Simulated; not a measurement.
**Two inputs for VBiO₄**

Cell: a structure deposited in the COD (listed for 566 K), taken as it stands.

Space group I4_1/a:1 (No. 88); a = 5.1470, c = 11.7216 Å.

```
site  Wyckoff  site symmetry       x       y       z
   V       4a           -4..  0.0000  0.5000  0.2500
  Bi       4b           -4..  0.5000  0.0000  0.2500
   O      16f              1  0.6375  0.2485  0.8284
```

One atom of each set is listed; the run and its k-mesh use a cell of 12 atoms with edges of 6.90, 6.90, 6.90 Å.

Reference run. Level of theory: DFT, PBE, plane waves and PAW, scalar-relativistic, 420 eV cutoff, Γ-centred 6×6×6 k-points, Fermi–Dirac smearing 0.02 eV.

**Question.** The input is changed as follows: `hamiltonian.hubbard`: not typed → {sites: [{species: V, l: d, u_eff: 1.0}], double_counting: fll}; `scf.algorithm`: not typed → density_mixing. What happens to V_zz (10²¹ V/m²) and η?

**Answer.** 

```json
{"site": "V", "V_zz reference": "4.30", "η reference": "0.00", "V_zz changed": "4.36", "η changed": "0.00"}
{"site": "Bi", "V_zz reference": "0.23", "η reference": "0.00", "V_zz changed": "0.30", "η changed": "0.00"}
{"site": "O", "V_zz reference": "-3.93", "η reference": "0.32", "V_zz changed": "-3.96", "η changed": "0.35"}
```

The largest change of V_zz is on Bi, from 0.23 to 0.30. In per cent, |V_zz| changes by +1 on V, +1 on O (all sites that start above 0.5). SCF iterations: 7 and 10.

On the reference run: The largest force is 0.3 eV/Å, so the atoms aren't at the calculated equilibrium and relaxing them would move these values. Spin–orbit coupling is left out, which by the program's warning shifts gradients at and beside heavy atoms such as Bi by some per cent, and by up to a factor of two.

Cost: of two timed runs behind this (inputs of 12 atoms), the shorter took 29 s of wall time and the longer 45 s, on one thread of Arm Neoverse V1. Launch command: `dft run input.yaml --threads 1 --pin off --max-ram 3072MiB --backend cpu --events-out ev --progress --plain --runs-dir out`. The hosts were shared, and the program was a development build.
